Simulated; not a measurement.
The system is B2Ru.

```
CELL_PARAMETERS angstrom
2.86500 0.00000 0.00000
0.00000 4.64500 0.00000
0.00000 0.00000 4.04500
ATOMIC_POSITIONS crystal
Ru 0.50000 0.50000 0.15080
Ru 0.00000 0.00000 0.84920
B 0.50000 0.69100 0.63900
B 0.50000 0.30900 0.63900
B 0.00000 0.19100 0.36100
B 0.00000 0.80900 0.36100
```

* Program: an electronic-structure code
* Task: relaxation of cell and atoms
* Functional: PBEsol
* Dispersion: D3(BJ)-ATM
* Potentials or basis: built-in PAW
* Cutoff: 420 eV (not typed: the program's choice for these potentials)
* k mesh: 9 × 6 × 7
* Occupations: fermi-dirac, width 0.05 eV
* Spin: no spin polarisation

At the start: volume 8.97 Å³/atom.

Task: How do energy, volume and symmetry change on relaxing?

Result: It ends after 7 steps and the volume is 8.71 Å³/atom (-2.9 %); space group Pmmn (No. 59, to 0.05 Å).

The path:
| step | energy change (eV) | largest force (eV/Å) | volume (Å³) |
| --- | --- | --- | --- |
| 1 | 0.0000 | 0.4874 | 53.83 |
| 2 | -0.0586 | 0.3015 | 52.30 |
| 3 | -0.0660 | 0.1520 | 52.20 |
| 4 | -0.0678 | 0.0779 | 52.30 |
| 5 | -0.0686 | 0.0066 | 52.29 |
| 6 | -0.0686 | 0.0009 | 52.29 |
| 7 | -0.0670 | 0.0006 | 52.29 |

Final structure:
```
Ru B
1.0
     2.83288    0.00000    0.00000
     0.00000    4.60211    0.00000
     0.00000    0.00000    4.01054
Ru B
2 4
Direct
  0.50000 0.50000 0.15040
  0.00000 0.00000 0.84960
  0.50000 0.69577 0.63724
  0.50000 0.30423 0.63724
  0.00000 0.19577 0.36276
  0.00000 0.80423 0.36276
```

Caveat: the plane-wave basis is chosen anew once the cell has moved, so the energies of steps on either side of that aren't comparable; pairwise dispersion overbinds metals, which lowers pressure and volume; the PAW data sets come from PBE, with cores solved anew for the run's functional, which leaves a small shift of forces and pressure.

The run behind this (6 atoms in its input) needed 2.1 min on 2 threads of Intel Xeon at 2.5 GHz (Skylake/Cascade Lake), with a peak memory of 0.44 GiB. Launch command: `dft run input.yaml --threads 2 --pin off --max-ram 5632MiB --backend cpu --events-out ev --progress --plain --runs-dir out`. The host was shared, and the program was a development build.
